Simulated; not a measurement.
Pa, settings compared

Run with:

```bash
dft run input.yaml --threads 1 --pin off --max-ram 2560MiB --backend cpu --events-out ev --progress --plain --runs-dir out
```

The input file (plane waves):

```yaml
crystal:
  lattice:
    - [-1.988516, 1.988516, 1.640462]
    - [1.988516, -1.988516, 1.640462]
    - [1.988516, 1.988516, -1.640462]
  atoms:
    - { symbol: Pa, position: [0.0, 0.0, 0.0] }
  symmetry: { tolerance: 0.0003 }
kpoints:
  mp_grid: { grid: [7, 7, 7], shift: [0, 0, 0] }
magnetization:
  spin_polarized: false
scf:
  occupations: { method: fermi_dirac }
hamiltonian:
  pseudopotentials: { kind: paw }
  xc: pbe
basis:
  ecutwfc: 420
output:
  forces: true
  stress: true
  eigenvalues: true
```

Origin of the cell: a database entry, scaled a little.

The smearing width isn't typed, so it takes its default of 0.1 eV.

Output of this run (shortened):

```
band count auto-derived: 16 (N_el = 13.0; filled up to band 7; 11 by the electrons, moments and atoms)
Pseudopotentials: kind: paw
Pseudopotential: Pa, paw, valence charge 13, recommended cutoff 420 eV (normal), Pa.paw
Functional definition: PBE
  exchange = pbe_x(kappa = kappa, mu = beta*pi^2/3)
  correlation = pbe_c(beta = beta)
Crystal: 1 atoms, lattice volume = 25.947 Å³
Basis set: ecut = 420 eV, 529 PW (Γ), exchange–correlation on 48×48×48 points (8 copies of the dense FFT grid, shifted against one another)
Bands: 16, of which v1, the nominal top of the filled ones, is band 7 counted from 1 (6 counted from 0)
Symmetry: 16 space group operations
Space group: I4/mmm (ITA 139), of the structure as read, at distance tolerance 8.9e-4 Å
k-points: 40 of 343
[… 2 lines left out …]
Initial density: superposition of atomic densities (neutral atoms: chi_scale 0, normalization atom), corrected by the library's trained network
Functional: x = pbe(κ = 0.804, μ = 0.219515), c = pbe(β = 0.066725)
SCF iter   1: F=—  HF=-13647.841874 eV  Δρ=1.06e-2  dr2=1.05e-2
SCF iter   2: F=—  HF=-13647.844978 eV  Δρ=6.01e-3  dr2=3.24e-3
SCF iter   3: F=—  HF=-13647.846804 eV  Δρ=7.02e-4  dr2=9.49e-5
SCF iter   4: F=—  HF=-13647.846794 eV  Δρ=1.64e-4  dr2=5.19e-6
SCF iter   5: F=-13647.846794 eV  HF=-13647.846794 eV  Δρ=1.94e-5  dr2=6.51e-8
SCF iter   6: F=-13647.846794 eV  HF=-13647.846794 eV  Δρ=1.80e-6  dr2=3.32e-10
SCF 1 converged in 6 iterations: F = -13647.846794 eV  dr2 = 3.32e-10
SCF converged after 6 iterations
Free energy (F): -13647.846794 eV
Harris-Foulkes:  -13647.846794 eV  (|F-HF|=2.89e-10)
Internal energy: -13647.758658 eV  (E = F + TS)
E sigma→0 (E₀):  -13647.802726 eV
Entropy (-TS):   -0.088136 eV (-88.136 meV/atom)
Fermi energy:    19.325601 eV
--- Per-component energies (eV) ---
  E_band       = 51.731109
  E_kinetic    = 250.042030
  E_local      = -304.681551  (includes V_loc(G=0)·N_el)
  E_nonlocal   = 190.342900
  E_hartree    = 98.096013
  E_xc         = -235.736704
  E_vxc        = -179.371722  (∫ρ·V_xc dr)
  E_paw        = -12460.434041  (= ΣΔE_a)
  E_vpaw       = -100.792303  (= ΣTr[D̂ρ^β])
  E_aug_tail   = 0.000004  (compensation charges beyond the density's cutoff)
  E_ewald      = -1185.387308
  E_smearing   = -0.088136  (= −TS)
  Σ components = -13647.846794   (vs F -13647.846794, Δ=0.00e0)
--- Forces (eV/Å), atoms counted from 1 ---
  atom   1  Pa    -0.000000     0.000000     0.000000
  max |Σ_I F_I| component: 0.0 eV/Å
--- Stress (GPa, compression-positive) ---
       -3.994286       0.000000       0.000000
        0.000000      -3.994286       0.000000
        0.000000       0.000000      -7.101773
  P = ⅓ Tr σ = -5.0301 GPa (-50.301 kbar)
```

The same input was run again with these changes:

1. `kpoints.mp_grid.shift` [0, 0, 0] → [0.5, 0.5, 0.5]; `scf.n_extra_bands` default → 32; `basis.ecutrho_ratio` default → 8
2. `scf.lower_state_search` default → full
3. `hamiltonian.hubbard` default → { sites: [{ species: Pa, l: g, u_eff: 4.0 }] }; `scf.max_iter` default → 60

```json
{"run": "base", "end": "converged", "SCF iterations": "6", "P (GPa)": "-5.03", "max force component (eV/Å)": "0.000", "moment (μB)": "–", "ΔE(σ→0) (meV/atom)": "0"}
{"run": "1", "end": "converged", "SCF iterations": "6", "P (GPa)": "-3.59", "max force component (eV/Å)": "0.000", "moment (μB)": "–", "ΔE(σ→0) (meV/atom)": "48.08"}
{"run": "2", "end": "converged", "SCF iterations": "12", "P (GPa)": "-5.03", "max force component (eV/Å)": "0.000", "moment (μB)": "–", "ΔE(σ→0) (meV/atom)": "0.00"}
{"run": "3", "end": "input refused", "SCF iterations": "0", "P (GPa)": "–", "max force component (eV/Å)": "–", "moment (μB)": "–", "ΔE(σ→0) (meV/atom)": "–"}
```

Energies are compared only where functional, datasets, charge and starting cell are the same.

Caveats of the base run: no moments, though an odd count or open d shells may carry them; no spin-orbit coupling, though heavy elements are present; the k mesh is coarse if the cell is a metal.

Time of the base run: 1.1 s on 1 thread of Arm Neoverse V1 (shared host), peak memory 0.28 GiB, from the program's own first density.
